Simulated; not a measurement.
# Cohesion in the molecular crystal P2HNF4

These are results of DFT PBE+D3(BJ), scalar-relativistic, plane waves, PAW, not measurements.

Cutoff 420 eV; k points 4×4×2 on the computed 32-atom cell (Γ-centred); Gaussian smearing, width 0.02 eV; no spin polarisation.

The relaxed primitive cell holds 4 P2HNF4 (symmetry kept; residual pressure -0.01 GPa). Each molecule is also computed alone in a box with 9 Å or more between images, first as cut from the crystal, then relaxed.

```
H P N F
1.0
     8.55727    0.00000   -0.09862
     0.00000    4.73064    0.00000
    -6.97549    0.00000   12.14438
H P N F
4 8 4 16
Direct
  0.92593 0.29294 0.35382
  0.07407 0.79294 0.14618
  0.07407 0.70706 0.64618
  0.92593 0.20706 0.85382
  0.71281 0.35206 0.16075
  0.28719 0.85206 0.33925
  0.28719 0.64794 0.83925
  0.71281 0.14794 0.66075
  0.69282 0.57864 0.34839
  0.30718 0.07864 0.15161
  0.30718 0.42136 0.65161
  0.69282 0.92136 0.84839
  0.80505 0.38963 0.29975
  0.19495 0.88963 0.20025
  0.19495 0.61037 0.70025
  0.80505 0.11037 0.79975
  0.68145 0.34925 0.42964
  0.31855 0.84925 0.07036
  0.31855 0.65075 0.57036
  0.68145 0.15075 0.92964
  0.73482 0.01360 0.15619
  0.26518 0.51360 0.34381
  0.26518 0.98640 0.84381
  0.73482 0.48640 0.65619
  0.86142 0.74980 0.44613
  0.13858 0.24980 0.05387
  0.13858 0.25020 0.55387
  0.86142 0.75020 0.94613
  0.88879 0.42736 0.15169
  0.11121 0.92736 0.34831
  0.11121 0.57264 0.84831
  0.88879 0.07264 0.65169
```

Problem. How strongly is the crystal bound?

Solution. -0.541 eV (-52.2 kJ/mol) a molecule against the relaxed free molecules, without zero-point or thermal terms. Free molecules keep the site symmetry that they have in the crystal, and one conformer stands for all of a formula. The molecules are strained by 0.007 eV each in the crystal, which takes 122.1 Å³ a molecule. The gap on the mesh is 4.81 eV in the crystal and 5.64 eV between the free molecule's highest filled and lowest empty level.

Cost: 3 runs of about 15 core-minutes in all, on Arm Neoverse V1 (shared hosts).